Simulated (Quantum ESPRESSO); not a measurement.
# PdPt in Quantum ESPRESSO: settings compared

One slab, PdPt, is run at these levels: RPBE+D3(BJ), vdW-DF-cx; tasks: work function, band structure.

All numbers are computed with Quantum ESPRESSO 7.5; they aren't measurements. Logs are shortened: lines on timing, memory, paths and dates and some standing lists are left out, and cuts for length are marked.

## (1) Starting point

The cell holds a slab with vacuum, 6 atoms: a = 2.767 Å, b = 2.767 Å, c = 26.401 Å, α = 90.00°, β = 90.00°, γ = 120.00°.

## (2) Work function, RPBE+D3(BJ)

pw.in reads:

```
&CONTROL
  calculation = 'scf'
  prefix = 'pwscf'
  outdir = './tmp'
  pseudo_dir = './pseudo'
  tprnfor = .true.
  disk_io = 'low'
  tefield = .true.
  dipfield = .true.
/
&SYSTEM
  ibrav = 0
  celldm(1) = 8
  nat = 6
  ntyp = 2
  ecutwfc = 84
  nbnd = 69
  input_dft = 'rpbe'
  occupations = 'smearing'
  smearing = 'gaussian'
  degauss = 0.00734986
  vdw_corr = 'grimme-d3'
  dftd3_version = 4
  edir = 3
  emaxpos = 0.981
  eopreg = 0.0379
  eamp = 0
/
&ELECTRONS
  conv_thr = 6d-09
  electron_maxstep = 150
  mixing_beta = 0.3
  mixing_mode = 'local-TF'
/
ATOMIC_SPECIES
Pt   195.0840 Pt.upf
Pd   106.4200 Pd.upf
CELL_PARAMETERS alat
  0.6535623933140  -0.0000000000000   0.0000000000000
 -0.3267811966665   0.5660016355735   0.0000000000000
  0.0000000000000   0.0000000000000   6.2363128613378
ATOMIC_POSITIONS crystal
Pt     0.3333333333    0.6666666667    0.2840810397
Pd     0.6666666667    0.3333333333    0.3704486238
Pt     0.0000000000    0.0000000000    0.4568162079
Pd     0.3333333333    0.6666666667    0.5431837921
Pt     0.6666666666    0.3333333333    0.6295513762
Pd     0.0000000000    0.0000000000    0.7159189603
K_POINTS automatic
11 11 1 0 0 0
```

pp_density.in reads:

```
&INPUTPP
  prefix = 'pwscf'
  outdir = './tmp'
  filplot = 'density.dat'
  plot_num = 0
/
&PLOT
  nfile = 1
  filepp(1) = 'density.dat'
  iflag = 3
  output_format = 6
  fileout = 'density.cube'
/
```

pp_potential.in reads:

```
&INPUTPP
  prefix = 'pwscf'
  outdir = './tmp'
  filplot = 'potential.dat'
  plot_num = 11
/
&PLOT
  nfile = 1
  filepp(1) = 'potential.dat'
  iflag = 3
  output_format = 6
  fileout = 'potential.cube'
/
```

pp_elf.in reads:

```
&INPUTPP
  prefix = 'pwscf'
  outdir = './tmp'
  filplot = 'elf.dat'
  plot_num = 8
/
&PLOT
  nfile = 1
  filepp(1) = 'elf.dat'
  iflag = 3
  output_format = 6
  fileout = 'elf.cube'
/
```

Potentials or basis: unnamed-code NC SR PBE.

Started as:

```sh
$ OMP_NUM_THREADS=1 mpirun -n 2 pw.x -nk 2 -in pw.in > pw.out
$ OMP_NUM_THREADS=1 mpirun -n 1 pp.x -in pp_density.in > pp_density.out
$ OMP_NUM_THREADS=1 mpirun -n 1 pp.x -in pp_potential.in > pp_potential.out
$ OMP_NUM_THREADS=1 mpirun -n 1 pp.x -in pp_elf.in > pp_elf.out
```

pw.out:

```text
[... set-up lines left out ...]
     Self-consistent Calculation

     iteration #  1     ecut=    84.00 Ry     beta= 0.30
     Davidson diagonalization with overlap
     ethr =  1.00E-02,  avg # of iterations =  7.3

     negative rho (up, down):  2.624E-03 0.000E+00

     Adding external electric field

     Computed dipole along edir(3) :
        Dipole                0.0045 Ry au,          0.0115 Debye
        Dipole field          0.0000 Ry au,

        Potential amp.       -0.0046 Ry
        Total length         47.9997 bohr

     total energy              =   -1597.24356619 Ry
     estimated scf accuracy    <       7.65408335 Ry

     iteration #  2     ecut=    84.00 Ry     beta= 0.30
     Davidson diagonalization with overlap
     ethr =  7.09E-03,  avg # of iterations =  1.0

     negative rho (up, down):  5.814E-03 0.000E+00

     Adding external electric field

     Computed dipole along edir(3) :
        Dipole                0.0120 Ry au,          0.0305 Debye
        Dipole field          0.0001 Ry au,

        Potential amp.       -0.0123 Ry
        Total length         47.9997 bohr

     total energy              =   -1597.27265119 Ry
     estimated scf accuracy    <       1.02566078 Ry

     iteration #  3     ecut=    84.00 Ry     beta= 0.30
     Davidson diagonalization with overlap
     ethr =  9.50E-04,  avg # of iterations =  1.3

     negative rho (up, down):  6.148E-03 0.000E+00

     Adding external electric field

     Computed dipole along edir(3) :
        Dipole                0.0135 Ry au,          0.0342 Debye
        Dipole field          0.0001 Ry au,

        Potential amp.       -0.0137 Ry
        Total length         47.9997 bohr

     total energy              =   -1597.30471781 Ry
     estimated scf accuracy    <       0.22656037 Ry

     iteration #  4     ecut=    84.00 Ry     beta= 0.30
     Davidson diagonalization with overlap
     ethr =  2.10E-04,  avg # of iterations =  3.5

     negative rho (up, down):  7.402E-03 0.000E+00

     Adding external electric field

     Computed dipole along edir(3) :
        Dipole                0.0203 Ry au,          0.0517 Debye
        Dipole field          0.0002 Ry au,

        Potential amp.       -0.0208 Ry
        Total length         47.9997 bohr

     total energy              =   -1597.28696371 Ry
     estimated scf accuracy    <       0.06379727 Ry
[... 296 lines left out ...]
     total energy              =   -1597.29152112 Ry
     estimated scf accuracy    <       0.00000006 Ry

     iteration # 22     ecut=    84.00 Ry     beta= 0.30
     Davidson diagonalization with overlap
     ethr =  4.21E-11,  avg # of iterations =  1.2

     Adding external electric field

     Computed dipole along edir(3) :
        Dipole                0.0366 Ry au,          0.0931 Debye
        Dipole field          0.0004 Ry au,

        Potential amp.       -0.0374 Ry
        Total length         47.9997 bohr

     total energy              =   -1597.29152112 Ry
     estimated scf accuracy    <       0.00000003 Ry

     iteration # 23     ecut=    84.00 Ry     beta= 0.30
     Davidson diagonalization with overlap
     ethr =  2.49E-11,  avg # of iterations =  1.2

     Adding external electric field

     Computed dipole along edir(3) :
        Dipole                0.0366 Ry au,          0.0930 Debye
        Dipole field          0.0004 Ry au,

        Potential amp.       -0.0374 Ry
        Total length         47.9997 bohr

     total energy              =   -1597.29152112 Ry
     estimated scf accuracy    <          9.6E-09 Ry

     iteration # 24     ecut=    84.00 Ry     beta= 0.30
     Davidson diagonalization with overlap
     ethr =  8.88E-12,  avg # of iterations =  1.0

     Adding external electric field

     Computed dipole along edir(3) :
        Dipole                0.0364 Ry au,          0.0926 Debye
        Dipole field          0.0004 Ry au,

        Potential amp.       -0.0372 Ry
        Total length         47.9997 bohr

     End of self-consistent calculation

          k = 0.0000 0.0000 0.0000 ( 15415 PWs)   bands (ev):

   -89.8341 -89.7699 -89.3733 -75.6250 -75.5928 -75.2322 -43.9549 -43.8730
   -43.8334 -43.8334 -43.7813 -43.7813 -43.4760 -43.4760 -43.2802 -41.4141
   -41.3780 -41.1759 -41.1759 -41.1459 -41.1459 -40.8892 -40.8892 -40.8271
    -0.0685   0.4268   1.0714   2.6455   2.8886   3.2820   5.1277   5.1291
     5.1291   5.2598   5.2770   5.2770   5.4468   5.6013   5.6013   5.6698
     5.6698   5.8763   5.8763   5.9897   6.1382   6.1382   7.1578   7.1578
     7.1948   7.2283   7.2283   7.4875   7.4875   7.9023   7.9023   8.3365
     8.3365   8.5369   8.5369   8.9662   9.4426  13.3962  13.8805  14.9397
    15.8822  17.1081  17.8835  19.8308  20.4174

          k = 0.0000 0.1606 0.0000 ( 15417 PWs)   bands (ev):

   -89.8323 -89.7681 -89.3715 -75.6223 -75.5901 -75.2295 -43.9507 -43.8690
   -43.8632 -43.8407 -43.8112 -43.7886 -43.5058 -43.4833 -43.2762 -41.4112
   -41.3755 -41.1995 -41.1817 -41.1694 -41.1517 -40.9129 -40.8950 -40.8242
     0.2240   0.7191   1.3711   2.8574   3.1047   3.4925   4.8813   4.9275
     5.0996   5.2996   5.3263   5.4040   5.4839   5.4879   5.6091   5.7748
     5.7894   5.8146   5.8684   6.0202   6.0843   6.2883   6.5375   6.9486
     6.9653   7.2239   7.2479   7.4946   7.4981   7.6465   7.9071   8.0058
     8.3414   8.5466   8.7460   9.9024  10.5520  13.6161  14.0834  15.1538
    15.9738  17.2969  18.0337  20.0258  20.5956

          k = 0.0000 0.3212 0.0000 ( 15393 PWs)   bands (ev):

   -89.8275 -89.7633 -89.3666 -75.6152 -75.5829 -75.2223 -43.9430 -43.9397
   -43.8908 -43.8603 -43.8581 -43.8082 -43.5853 -43.5029 -43.2655 -41.4038
   -41.3688 -41.2625 -41.2324 -41.1973 -41.1672 -40.9763 -40.9106 -40.8164
     1.0195   1.4898   2.1428   3.3398   3.5962   3.9029   4.4013   4.6107
     4.7065   4.9842   5.0873   5.3307   5.5181   5.6306   5.7856   5.8582
     5.9328   6.0242   6.1326   6.1577   6.3053   6.4111   6.5519   6.6509
     6.8134   6.9054   7.0933   7.2263   7.5214   7.5877   7.9045   8.3450
     8.5205   8.5723   9.7113  11.1522  12.1903  14.2659  14.6694  15.7914
    16.3024  17.8965  18.4900  20.5870  21.0908

          k = 0.0000 0.4818 0.0000 ( 15385 PWs)   bands (ev):

   -89.8211 -89.7569 -89.3602 -75.6058 -75.5735 -75.2128 -44.0461 -43.9941
   -43.9252 -43.8859 -43.8438 -43.8338 -43.6883 -43.5285 -43.2515 -41.3943
   -41.3601 -41.3444 -41.3142 -41.2176 -41.1875 -41.0588 -40.9310 -40.8063
     1.9496   2.2808   2.8126   3.4332   3.6369   3.8212   4.0597   4.4107
     4.6433   4.8831   5.0253   5.2231   5.5316   5.6721   5.8455   5.8997
     6.0558   6.2491   6.3738   6.6531   6.6681   6.8972   7.0091   7.0871
     7.2341   7.2755   7.4618   7.5811   7.7403   7.9068   7.9401   8.3429
     8.6035   9.1966  10.6881  12.3687  13.8390  15.2625  15.6501  16.7936
    17.0985  18.8553  19.2901  20.1487  20.7244

          k = 0.0000 0.6425 0.0000 ( 15331 PWs)   bands (ev):

   -89.8153 -89.7510 -89.3543 -75.5971 -75.5648 -75.2041 -44.1399 -44.0879
   -43.9120 -43.9093 -43.8572 -43.8307 -43.7819 -43.5519 -43.2387 -41.4192
   -41.3892 -41.3853 -41.3517 -41.2362 -41.2061 -41.1339 -40.9497 -40.7969
     2.2518   2.5129   2.9271   3.0683   3.3340   3.5746   3.7597   4.1396
     4.3998   4.9540   5.3220   5.4496   5.6503   5.6626   6.0159   6.1225
     6.2975   6.7380   6.9745   7.2205   7.3762   7.7168   7.8348   7.9961
     8.0126   8.1080   8.2056   8.2984   8.3292   8.3471   8.4710   8.5025
     8.6773  10.0592  11.7265  13.5319  15.2890  16.4451  16.8259  17.0778
    17.6005  17.9569  18.3407  18.7618  19.8025

          k = 0.0000 0.8031 0.0000 ( 15348 PWs)   bands (ev):

   -89.8118 -89.7475 -89.3508 -75.5919 -75.5597 -75.1989 -44.1952 -44.1432
   -43.9231 -43.9041 -43.8711 -43.8371 -43.8229 -43.5657 -43.2310 -41.4633
   -41.4328 -41.3807 -41.3468 -41.2472 -41.2172 -41.1783 -40.9608 -40.7914
     2.1707   2.4344   2.7674   2.8623   3.2122   3.3068   3.6661   3.9899
     4.2244   4.9180   5.1859   5.3114   5.5375   5.9941   6.0262   6.3821
     6.6984   6.9472   7.4472   7.5256   8.0576   8.1054   8.3880   8.4618
     8.5369   8.5441   8.6844   8.8624   8.9301   9.1591   9.1891  10.1080
    10.4932  11.1428  12.2875  13.2275  15.0902  15.2479  15.6204  16.3600
    17.3897  18.3554  18.6216  19.1007  19.5418
[... 615 lines left out ...]
   -89.8126 -89.7484 -89.3516 -75.5932 -75.5609 -75.2001 -44.1671 -44.1151
   -43.9352 -43.9060 -43.8831 -43.8247 -43.8091 -43.5777 -43.2328 -41.4409
   -41.4105 -41.3818 -41.3480 -41.2567 -41.2267 -41.1557 -40.9704 -40.7927
     2.4433   2.7226   2.9600   3.1570   3.3642   3.4976   3.8236   4.1226
     4.3918   4.8408   5.1955   5.3930   5.5775   5.6551   5.9348   6.1873
     6.3348   6.7618   6.9321   7.2107   7.4537   7.5804   7.9275   7.9869
     8.0068   8.0977   8.3892   8.4628   8.6247   8.7752   9.6242   9.9563
    10.2032  11.1983  12.6220  14.2405  15.4344  15.8614  16.3137  16.9072
    17.5452  18.0357  18.7200  18.9597  19.6346

          k = 0.6955-0.0803 0.0000 ( 15322 PWs)   bands (ev):

   -89.8131 -89.7489 -89.3521 -75.5939 -75.5616 -75.2008 -44.1298 -44.0778
   -43.9634 -43.9115 -43.9070 -43.8258 -43.7718 -43.6059 -43.2339 -41.4112
   -41.3827 -41.3805 -41.3487 -41.2791 -41.2490 -41.1258 -40.9929 -40.7935
     3.0807   3.2858   3.4114   3.6253   3.7723   3.8675   3.9626   4.2764
     4.5873   4.7842   4.9063   5.0889   5.2266   5.3540   5.6769   5.8494
     5.9312   6.1534   6.3370   6.5628   6.8242   7.0603   7.1594   7.3696
     7.6433   7.8019   8.3679   8.4954   8.6507   8.7671   9.9254  10.0767
    10.4357  11.4552  12.8299  14.4738  16.1629  16.9191  17.1577  17.4264
    17.8062  18.0803  18.9508  18.9916  19.2661

          k = 0.6955 0.0803 0.0000 ( 15322 PWs)   bands (ev):

   -89.8131 -89.7489 -89.3521 -75.5939 -75.5616 -75.2008 -44.1298 -44.0778
   -43.9634 -43.9115 -43.9070 -43.8258 -43.7718 -43.6059 -43.2339 -41.4112
   -41.3827 -41.3805 -41.3487 -41.2791 -41.2490 -41.1258 -40.9929 -40.7935
     3.0807   3.2858   3.4114   3.6253   3.7723   3.8675   3.9626   4.2764
     4.5873   4.7842   4.9063   5.0889   5.2266   5.3540   5.6769   5.8494
     5.9312   6.1534   6.3370   6.5628   6.8242   7.0603   7.1594   7.3696
     7.6433   7.8019   8.3679   8.4954   8.6507   8.7671   9.9254  10.0767
    10.4357  11.4552  12.8299  14.4738  16.1629  16.9191  17.1577  17.4264
    17.8062  18.0803  18.9508  18.9916  19.2661

          k = 0.6955 0.2409 0.0000 ( 15322 PWs)   bands (ev):

   -89.8126 -89.7484 -89.3516 -75.5932 -75.5609 -75.2001 -44.1671 -44.1151
   -43.9352 -43.9060 -43.8831 -43.8247 -43.8091 -43.5777 -43.2328 -41.4409
   -41.4105 -41.3818 -41.3480 -41.2567 -41.2267 -41.1557 -40.9704 -40.7927
     2.4433   2.7226   2.9600   3.1570   3.3642   3.4976   3.8236   4.1226
     4.3918   4.8408   5.1955   5.3930   5.5775   5.6551   5.9348   6.1873
     6.3348   6.7618   6.9321   7.2107   7.4537   7.5804   7.9275   7.9869
     8.0068   8.0977   8.3892   8.4628   8.6247   8.7752   9.6242   9.9563
    10.2032  11.1983  12.6220  14.2405  15.4344  15.8614  16.3137  16.9072
    17.5452  18.0357  18.7200  18.9597  19.6346

     the Fermi energy is     8.5438 ev

!    total energy              =   -1597.29152112 Ry
     estimated scf accuracy    <          7.9E-10 Ry
     smearing contrib. (-TS)   =      -0.00572280 Ry
     internal energy E=F+TS    =   -1597.28579832 Ry

     The total energy is F=E-TS. E is the sum of the following terms:
     one-electron contribution =  -12604.37867328 Ry
     hartree contribution      =    6325.70840516 Ry
     xc contribution           =    -269.85611646 Ry
     ewald contribution        =    4952.72438625 Ry
     DFT-D3 Dispersion         =      -1.48381411 Ry
     electric field correction =       0.00001412 Ry

     convergence has been achieved in  24 iterations

     Forces acting on atoms (cartesian axes, Ry/au):

     atom    1 type  1   force =    -0.00000000   -0.00000000    0.04664212
     atom    2 type  2   force =     0.00000001   -0.00000000    0.01162045
     atom    3 type  1   force =    -0.00000000    0.00000000    0.00061805
     atom    4 type  2   force =    -0.00000000    0.00000001   -0.00117842
     atom    5 type  1   force =    -0.00000000    0.00000000   -0.01319240
     atom    6 type  2   force =    -0.00000000   -0.00000001   -0.04450980

     Total force =     0.066839     Total SCF correction =     0.000344

=------------------------------------------------------------------------------=
   JOB DONE.
=------------------------------------------------------------------------------=
```

Run time: 25 min. Hardware: 2 MPI ranks of Arm Neoverse V1, shared host; peak memory 1.5 GiB.

Results:

| Property | Result |
| --- | --- |
| Free energy | -21732.2583 eV |
| Largest force | 1.199 eV/Å |
| Band gap on the k mesh | none (metal or under the smearing width) |
| Dipole across the slab | 0.09 D |
| Work function of the upper face | 4.99 eV |
| Work function of the lower face | 5.52 eV |

Forces in eV/Å, atoms in the order of the input:
```
Pt   0.000  0.000  1.199
Pd   0.000  0.000  0.299
Pt   0.000  0.000  0.016
Pd   0.000  0.000 -0.030
Pt   0.000  0.000 -0.339
Pd   0.000  0.000 -1.144
```

Caveat: the potentials were made for another functional, which shifts forces and pressure. Spin-orbit coupling is left out, which matters for the levels of Pt.

(Part 1 of 2 ends here.)
